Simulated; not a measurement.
# ZnSe: a line through a two-coordinate scan

How does the energy of ZnSe (F-43m, No. 216; 2 atoms in the cell) vary with strain +e along z and -e/2 along x and y, at strain +e along x and -e along y = 0.00 %?

Program: an electronic-structure code. Level of theory: DFT PBE, scalar-relativistic, plane waves, PAW. These are calculated values, not measurements.

3 further runs of the same task are left out: 1 that didn't finish, 2 set aside as unsound or not needed.

### 1 The system as given

It takes space group F-43m (No. 216, cubic). The conventional cell has a = 5.732 Å, b = 5.732 Å, c = 5.732 Å, α = 90.00°, β = 90.00°, γ = 90.00°. Around Zn (site symmetry -43m) lie 4 Se at 2.48 Å. Around Se (site symmetry -43m) lie 4 Zn at 2.48 Å.

As a file:

```cif
data_structure
_symmetry_space_group_name_H-M 'P 1'
_symmetry_Int_Tables_number 1
_cell_length_a 4.0529
_cell_length_b 4.0529
_cell_length_c 4.0529
_cell_angle_alpha 60.000
_cell_angle_beta 60.000
_cell_angle_gamma 60.000
_cell_volume 47.07
loop_
_atom_site_label
_atom_site_type_symbol
_atom_site_fract_x
_atom_site_fract_y
_atom_site_fract_z
_atom_site_occupancy
Zn1 Zn 0.00000 0.00000 0.00000 1
Se1 Se 0.75000 0.75000 0.75000 1
```

This cell was relaxed beforehand with the same method: volume 23.54 Å³/atom, gap on the mesh 1.15 eV.

### 2 The scan

The energy is mapped over two homogeneous strains; x, y and z are the crystal's own axes (z along the conventional c), which in the input's Cartesian frame point along (1.00, 0.00, 0.00), (0.00, 0.00, -1.00), (0.00, 1.00, 0.00).

- strain +e along x and -e along y: 7 values from −4.00 to 4.00 %
- strain +e along z and -e/2 along x and y: 7 values from −11.0 to 11.0 %

Nothing else is relaxed (symmetry fixes all fractional coordinates). Energies count from the relaxed crystal. Points are written as (first, second).

### 3 The run at (0.00 %, −11.0 %)

File input.yaml:

```yaml
crystal:
  lattice:
    - [0.0, 2.5505914671, 3.0234539301]
    - [3.0234539301, 0.0, 3.0234539301]
    - [3.0234539301, 2.5505914671, 0.0]
  atoms:
    - { symbol: Zn, position: [0.0, 0.0, 0.0] }
    - { symbol: Se, position: [0.75, 0.75, 0.75] }
basis:
  ecutwfc: 520.0
kpoints:
  mp_grid: { grid: [8, 8, 8] }
hamiltonian:
  xc: pbe
  pseudopotentials: { kind: paw, paw: { folder: soft_1 } }
scf:
  occupations: { method: gaussian, width: 0.05 }
output:
  forces: true
  stress: true
  eigenvalues: true
```

Started as:

```bash
$ dft run input.yaml --threads 1 --pin off --max-ram 2048MiB --backend cpu --events-out ev --progress --plain --runs-dir out
```

The program printed, shortened:

```text
Warning: RAYON_NUM_THREADS=1 ignored (pool sized by the plan → 1); use --threads N
[...]
Pseudopotentials: kind: paw
Pseudopotential: Zn, paw, valence charge 12, recommended cutoff 420 eV (normal), <dir>
Pseudopotential: Se, paw, valence charge 16, recommended cutoff 420 eV (normal), <dir>
Functional definition: PBE
[...]
Crystal: 2 atoms, lattice volume = 46.631 Å³
Basis set: ecut = 520 eV, 1265 PW (Γ), exchange–correlation on 60×64×60 points (8 copies of the dense FFT grid, shifted against one another)
Bands: 18, of which v1, the nominal top of the filled ones, is band 14 counted from 1 (13 counted from 0)
Symmetry: 8 space group operations
Space group: I-4m2 (ITA 119), of the structure as read, at distance tolerance 3.6e-5 Å
k-points: 59 of 512 (time reversal used)
[...]
SCF iter   1: F=—  HF=-8789.819691 eV  |F-HF|=—  |Δ(HF+E_count)|=         —  Δρ=6.22e-2  dr2=1.09e0  ethr=3.10e-3  ⟨swp⟩=5.9  Hψ=5837  notcnv=0
[...]
SCF iter   8: F=-8789.473195 eV  HF=-8789.473196 eV  |F-HF|=5.77e-8  |Δ(HF+E_count)|=   1.98e-7  Δρ=1.69e-5  dr2=7.06e-8  ethr=3.57e-10  ⟨swp⟩=3.3  Hψ=4935  notcnv=0
[...]
SCF converged after 8 iterations
Free energy (F): -8789.473195 eV
[...]
E sigma→0 (E₀):  -8789.473195 eV
Fermi energy:    6.886257 eV
[...]
--- Forces (eV/Å), atoms counted from 1 ---
  atom   1  Zn    -0.00000000     0.00000000     0.00000000
  atom   2  Se     0.00000000     0.00000000     0.00000000
[...]
--- Stress (GPa, compression-positive) ---
       -1.406610      -0.000000       0.000000
        0.000000       2.830935       0.000000
        0.000000       0.000000      -1.406610
  P = ⅓ Tr σ = 0.0059 GPa (0.059 kbar)
--- Band table (eV; the first three rows and the last of 59) ---
  k-point 0: bands = ["-40.5793", "-40.5750", "-40.5563", "-40.5563", "-40.5460", "-6.8488", "-0.2389", "-0.2389", "-0.1817", "0.0857", "0.1049", "6.0388", "6.0388", "6.4804", "7.2921", "12.1556", "12.2452", "12.2452"]
[...]
```

Run time: 15 s. Hardware: 1 thread of Arm Neoverse N1, shared host; peak memory 0.37 GiB.

Energy on the map's scale: 39.4 meV/atom.

### 4 Grid point (0.00 %, −7.3 %)

input.yaml: that of step 3 with these lines changed.

```diff
@@ -2,5 +2,5 @@
   lattice:
-    - [0.0, 2.5505914671, 3.0234539301]
-    - [3.0234539301, 0.0, 3.0234539301]
-    - [3.0234539301, 2.5505914671, 0.0]
+    - [0.0, 2.6557675422, 2.9708658925]
+    - [2.9708658925, 0.0, 2.9708658925]
+    - [2.9708658925, 2.6557675422, 0.0]
   atoms:
```

Started as:

```bash
$ dft run input.yaml --threads 1 --pin off --max-ram 2048MiB --backend cpu --events-out ev --progress --plain --runs-dir out
```

The program printed, shortened:

```text
Warning: RAYON_NUM_THREADS=1 ignored (pool sized by the plan → 1); use --threads N
[...]
[... 4 set-up lines as earlier in the session ...]
[...]
Crystal: 2 atoms, lattice volume = 46.880 Å³
Basis set: ecut = 520 eV, 1289 PW (Γ), exchange–correlation on 60×64×60 points (8 copies of the dense FFT grid, shifted against one another)
Bands: 18, of which v1, the nominal top of the filled ones, is band 14 counted from 1 (13 counted from 0)
[... 2 set-up lines as earlier in the session ...]
k-points: 59 of 512 (time reversal used)
[...]
SCF iter   1: F=—  HF=-8789.862554 eV  |F-HF|=—  |Δ(HF+E_count)|=         —  Δρ=6.21e-2  dr2=1.10e0  ethr=3.10e-3  ⟨swp⟩=5.9  Hψ=5801  notcnv=0
[...]
SCF iter   8: F=-8789.515040 eV  HF=-8789.515040 eV  |F-HF|=4.92e-8  |Δ(HF+E_count)|=   1.49e-7  Δρ=1.60e-5  dr2=6.36e-8  ethr=3.57e-10  ⟨swp⟩=3.3  Hψ=4844  notcnv=0
[...]
SCF converged after 8 iterations
Free energy (F): -8789.515040 eV
[...]
E sigma→0 (E₀):  -8789.515040 eV
Fermi energy:    6.806242 eV
[...]
--- Forces (eV/Å), atoms counted from 1 ---
  atom   1  Zn    -0.00000000     0.00000000     0.00000000
  atom   2  Se     0.00000000     0.00000000     0.00000000
[...]
--- Stress (GPa, compression-positive) ---
       -1.014266      -0.000000       0.000000
       -0.000000       2.115971       0.000000
        0.000000       0.000000      -1.014266
  P = ⅓ Tr σ = 0.0291 GPa (0.291 kbar)
--- Band table (eV; the first three rows and the last of 59) ---
  k-point 0: bands = ["-40.6493", "-40.6451", "-40.6333", "-40.6333", "-40.6249", "-6.9124", "-0.2983", "-0.2983", "-0.2571", "0.0380", "0.0512", "6.0266", "6.0266", "6.3485", "7.2640", "12.0062", "12.0620", "12.0620"]
[...]
```

Run time: 15 s. Hardware: 1 thread of Arm Neoverse N1, shared host; peak memory 0.37 GiB.

That is 18.5 meV/atom from the zero.

### 5 The run at (0.00 %, −3.7 %)

input.yaml: that of step 4 with these lines changed.

```diff
@@ -2,5 +2,5 @@
   lattice:
-    - [0.0, 2.6557675422, 2.9708658925]
-    - [2.9708658925, 0.0, 2.9708658925]
-    - [2.9708658925, 2.6557675422, 0.0]
+    - [0.0, 2.760657034, 2.9184211467]
+    - [2.9184211467, 0.0, 2.9184211467]
+    - [2.9184211467, 2.760657034, 0.0]
   atoms:
```

Started as:

```bash
$ dft run input.yaml --threads 1 --pin off --max-ram 2048MiB --backend cpu --events-out ev --progress --plain --runs-dir out
```

The program printed, shortened:

```text
Warning: RAYON_NUM_THREADS=1 ignored (pool sized by the plan → 1); use --threads N
[...]
[... 4 set-up lines as earlier in the session ...]
[...]
Crystal: 2 atoms, lattice volume = 47.026 Å³
Basis set: ecut = 520 eV, 1259 PW (Γ), exchange–correlation on 60×64×60 points (8 copies of the dense FFT grid, shifted against one another)
Bands: 18, of which v1, the nominal top of the filled ones, is band 14 counted from 1 (13 counted from 0)
[... 2 set-up lines as earlier in the session ...]
k-points: 59 of 512 (time reversal used)
[...]
SCF iter   1: F=—  HF=-8789.890638 eV  |F-HF|=—  |Δ(HF+E_count)|=         —  Δρ=6.20e-2  dr2=1.10e0  ethr=3.10e-3  ⟨swp⟩=6.0  Hψ=5818  notcnv=0
[...]
SCF iter   8: F=-8789.542249 eV  HF=-8789.542249 eV  |F-HF|=7.46e-8  |Δ(HF+E_count)|=   2.23e-7  Δρ=1.90e-5  dr2=9.04e-8  ethr=3.57e-10  ⟨swp⟩=3.3  Hψ=5039  notcnv=0
[...]
SCF converged after 8 iterations
Free energy (F): -8789.542249 eV
[...]
E sigma→0 (E₀):  -8789.542249 eV
Fermi energy:    6.736484 eV
[...]
--- Forces (eV/Å), atoms counted from 1 ---
  atom   1  Zn    -0.00000000     0.00000000     0.00000000
  atom   2  Se     0.00000000     0.00000000     0.00000000
[...]
--- Stress (GPa, compression-positive) ---
       -0.543494       0.000000      -0.000000
       -0.000000       1.189156       0.000000
       -0.000000       0.000000      -0.543494
  P = ⅓ Tr σ = 0.0341 GPa (0.341 kbar)
--- Band table (eV; the first three rows and the last of 59) ---
  k-point 0: bands = ["-40.6891", "-40.6852", "-40.6808", "-40.6808", "-40.6745", "-6.9500", "-0.3291", "-0.3291", "-0.3069", "0.0123", "0.0191", "6.0446", "6.0446", "6.2224", "7.2505", "11.9265", "11.9530", "11.9530"]
[...]
```

Run time: 14 s. Hardware: 1 thread of Arm Neoverse N1, shared host; peak memory 0.37 GiB.

On the map this point reads 4.9 meV/atom.

### 6 Changing settings: ecutrho_ratio 9, eigensolver.kind davidson

input.yaml: that of step 5 with these lines changed.

```diff
@@ -10,2 +10,3 @@
   ecutwfc: 520.0
+  ecutrho_ratio: 9
 kpoints:
@@ -17,5 +18,6 @@
   occupations: { method: gaussian, width: 0.05 }
+  eigensolver: { kind: davidson }
 output:
   forces: true
+  eigenvalues: true
   stress: true
-  eigenvalues: true
```

Started as:

```bash
$ dft run input.yaml --threads 1 --pin off --max-ram 2048MiB --backend cpu --events-out ev --progress --plain --runs-dir out
```

The program printed, shortened:

```text
Warning: RAYON_NUM_THREADS=1 ignored (pool sized by the plan → 1); use --threads N
[...]
[... 4 set-up lines as earlier in the session ...]
[...]
Crystal: 2 atoms, lattice volume = 47.026 Å³
Basis set: ecut = 520 eV, 1259 PW (Γ), exchange–correlation on 90×96×90 points (8 copies of the dense FFT grid, shifted against one another)
Bands: 18, of which v1, the nominal top of the filled ones, is band 14 counted from 1 (13 counted from 0)
[... 2 set-up lines as earlier in the session ...]
k-points: 59 of 512 (time reversal used)
[...]
SCF iter   1: F=—  HF=-8789.857680 eV  |F-HF|=—  |Δ(HF+E_count)|=         —  Δρ=6.48e-2  dr2=1.18e0  ethr=1.00e-1  ⟨swp⟩=7.2  Hψ=3552  notcnv=0
[...]
SCF iter   9: F=-8789.542249 eV  HF=-8789.542249 eV  |F-HF|=2.03e-8  |Δ(HF+E_count)|=   7.51e-8  Δρ=8.65e-6  dr2=2.94e-8  ethr=1.27e-9  ⟨swp⟩=3.0  Hψ=1988  notcnv=0  defer=1
[...]
SCF converged after 9 iterations
Free energy (F): -8789.542249 eV
[...]
E sigma→0 (E₀):  -8789.542249 eV
Fermi energy:    6.736489 eV
[...]
--- Forces (eV/Å), atoms counted from 1 ---
  atom   1  Zn    -0.00000000     0.00000000     0.00000000
  atom   2  Se     0.00000000     0.00000000     0.00000000
[...]
--- Stress (GPa, compression-positive) ---
       -0.543232      -0.000000      -0.000000
       -0.000000       1.189393       0.000000
       -0.000000       0.000000      -0.543232
  P = ⅓ Tr σ = 0.0343 GPa (0.343 kbar)
--- Band table (eV; the first three rows and the last of 59) ---
  k-point 0: bands = ["-40.6889", "-40.6850", "-40.6806", "-40.6806", "-40.6743", "-6.9500", "-0.3293", "-0.3293", "-0.3071", "0.0121", "0.0189", "6.0446", "6.0446", "6.2224", "7.2506", "11.9265", "11.9530"]
[...]
```

It took 24 s on 1 thread of Arm Neoverse N1, shared host; peak memory 0.42 GiB.

```
    run     ending  energy change  pressure (GPa)  gap (eV)  force (eV/Å)  cycles  time
 step 5  converged              0             0.0      1.03          0.00       8  14 s
variant  converged   0.0 meV/atom             0.0      1.03          0.00       9  24 s
```

Changing the numerical grids and solver hardly moves the energy: 0.0 meV/atom. Cost: 9 SCF cycles against 8, 24 s against 14 s.

### 7 Point (0.00 %, 3.7 %)

input.yaml: that of step 5 with these lines changed.

```diff
@@ -2,5 +2,5 @@
   lattice:
-    - [0.0, 2.760657034, 2.9184211467]
-    - [2.9184211467, 0.0, 2.9184211467]
-    - [2.9184211467, 2.760657034, 0.0]
+    - [0.0, 2.9710091842, 2.8132450715]
+    - [2.8132450715, 0.0, 2.8132450715]
+    - [2.8132450715, 2.9710091842, 0.0]
   atoms:
```

Started as:

```bash
$ dft run input.yaml --threads 1 --pin off --max-ram 2048MiB --backend cpu --events-out ev --progress --plain --runs-dir out
```

The program printed, shortened:

```text
[...]
SCF converged after 8 iterations
Free energy (F): -8789.541242 eV
[...]
E sigma→0 (E₀):  -8789.541242 eV
Fermi energy:    6.713233 eV
[...]
--- Forces (eV/Å), atoms counted from 1 ---
  atom   1  Zn    -0.00000000     0.00000000     0.00000000
  atom   2  Se     0.00000000     0.00000000    -0.00000000
[...]
--- Stress (GPa, compression-positive) ---
        0.733173       0.000000       0.000000
        0.000000      -1.349046       0.000000
        0.000000       0.000000       0.733173
  P = ⅓ Tr σ = 0.0391 GPa (0.391 kbar)
--- Band table (eV; the first three rows and the last of 59) ---
  k-point 0: bands = ["-40.6864", "-40.6864", "-40.6856", "-40.6773", "-40.6738", "-6.9502", "-0.3391", "-0.3140", "-0.3140", "0.0118", "0.0186", "5.9592", "6.1763", "6.1763", "7.2486", "11.9346", "11.9346", "11.9598"]
[...]
```

It took 14 s on 1 thread of Arm Neoverse N1, shared host; peak memory 0.37 GiB.

Energy on the map's scale: 5.4 meV/atom.

### 8 Grid point (0.00 %, 7.3 %)

input.yaml: that of step 7 with these lines changed.

```diff
@@ -2,5 +2,5 @@
   lattice:
-    - [0.0, 2.9710091842, 2.8132450715]
-    - [2.8132450715, 0.0, 2.8132450715]
-    - [2.8132450715, 2.9710091842, 0.0]
+    - [0.0, 3.075898676, 2.7608003257]
+    - [2.7608003257, 0.0, 2.7608003257]
+    - [2.7608003257, 3.075898676, 0.0]
   atoms:
```

Started as:

```bash
$ dft run input.yaml --threads 1 --pin off --max-ram 2048MiB --backend cpu --events-out ev --progress --plain --runs-dir out
```

The program printed, shortened:

```text
[...]
SCF converged after 9 iterations
Free energy (F): -8789.507051 eV
[...]
E sigma→0 (E₀):  -8789.507051 eV
Fermi energy:    6.771594 eV
[...]
--- Forces (eV/Å), atoms counted from 1 ---
  atom   1  Zn    -0.00000000     0.00000000     0.00000000
  atom   2  Se     0.00000000     0.00000000    -0.00000000
[...]
--- Stress (GPa, compression-positive) ---
        1.574591       0.000000       0.000000
        0.000000      -2.940722       0.000000
        0.000000       0.000000       1.574591
  P = ⅓ Tr σ = 0.0695 GPa (0.695 kbar)
--- Band table (eV; the first three rows and the last of 59) ---
  k-point 0: bands = ["-40.6459", "-40.6435", "-40.6435", "-40.6246", "-40.6213", "-6.9139", "-0.3250", "-0.2722", "-0.2722", "0.0333", "0.0471", "5.8172", "6.2927", "6.2927", "7.2487", "12.0174", "12.0174", "12.0673"]
[...]
```

Run time: 16 s. Hardware: 1 thread of Arm Neoverse N1, shared host; peak memory 0.37 GiB.

That is 22.5 meV/atom from the zero.

### 9 The run at (0.00 %, 11.0 %)

input.yaml: that of step 8 with these lines changed.

```diff
@@ -2,5 +2,5 @@
   lattice:
-    - [0.0, 3.075898676, 2.7608003257]
-    - [2.7608003257, 0.0, 2.7608003257]
-    - [2.7608003257, 3.075898676, 0.0]
+    - [0.0, 3.1810747511, 2.7082122881]
+    - [2.7082122881, 0.0, 2.7082122881]
+    - [2.7082122881, 3.1810747511, 0.0]
   atoms:
```

Started as:

```bash
$ dft run input.yaml --threads 1 --pin off --max-ram 2048MiB --backend cpu --events-out ev --progress --plain --runs-dir out
```

The program printed, shortened:

```text
[...]
SCF converged after 8 iterations
Free energy (F): -8789.446387 eV
[...]
E sigma→0 (E₀):  -8789.446387 eV
Fermi energy:    6.844206 eV
[...]
--- Forces (eV/Å), atoms counted from 1 ---
  atom   1  Zn    -0.00000000     0.00000000     0.00000000
  atom   2  Se     0.00000000     0.00000000     0.00000000
[...]
--- Stress (GPa, compression-positive) ---
        2.580926       0.000000       0.000000
       -0.000000      -4.737484       0.000000
        0.000000       0.000000       2.580926
  P = ⅓ Tr σ = 0.1415 GPa (1.415 kbar)
--- Band table (eV; the first three rows and the last of 59) ---
  k-point 0: bands = ["-40.5757", "-40.5696", "-40.5696", "-40.5401", "-40.5369", "-6.8542", "-0.2919", "-0.2089", "-0.2089", "0.0711", "0.0919", "5.6687", "6.4460", "6.4460", "7.2403", "12.1583", "12.1583", "12.2330"]
[...]
```

Run time: 14 s. Hardware: 1 thread of Arm Neoverse N1, shared host; peak memory 0.37 GiB.

On the map this point reads 52.8 meV/atom.

### 10 Results

| strain +e along z and -e/2 along x and y (%) | step | energy (meV/atom) | slope (meV/atom per %) | pressure (GPa) | band gap on the k-mesh (eV) |
| --- | --- | --- | --- | --- | --- |
| −11.0 | 3 | 39.4 | −6.6 | 0.006 | 0.81 |
| −7.3 | 4 | 18.5 | −4.8 | 0.029 | 0.92 |
| −3.7 | 5 | 4.9 | −2.6 | 0.034 | 1.03 |
| 0.0 | – | 0.0 | 0.0 | 0.033 | 1.15 |
| 3.7 | 7 | 5.4 | 3.0 | 0.039 | 1.07 |
| 7.3 | 8 | 22.5 | 6.4 | 0.069 | 0.96 |
| 11.0 | 9 | 52.8 | 10.2 | 0.141 | 0.79 |

Energies count from the relaxed crystal. Rows without a step come from runs not printed here or follow by symmetry. Slopes come from the forces (and the stress, where the cell changes), not from differences of energies.

```
                                                                         run       outcome
step 6, run with ecutrho_ratio 9, eigensolver.kind davidson (against step 5)  0.0 meV/atom
```

**Reading.** Along the line the energy is lowest at 0.0 %, 0.0 meV/atom from the zero. A fit to energies and slopes at the lowest point and its two neighbours puts the minimum at 0.00 %, with a curvature of about 0.76 meV/atom per %². Divided by the reference volume, that is a stiffness of about 52 GPa for this pattern of strain. The highest point computed, at 11.0 %, lies 52.8 meV/atom above the lowest. This is one cut through a surface in two coordinates; it holds the lowest point sampled, which need not be a minimum.

These are semilocal Kohn-Sham gaps, which aren't the measured quantity. Such gaps usually fall short of the measured ones.
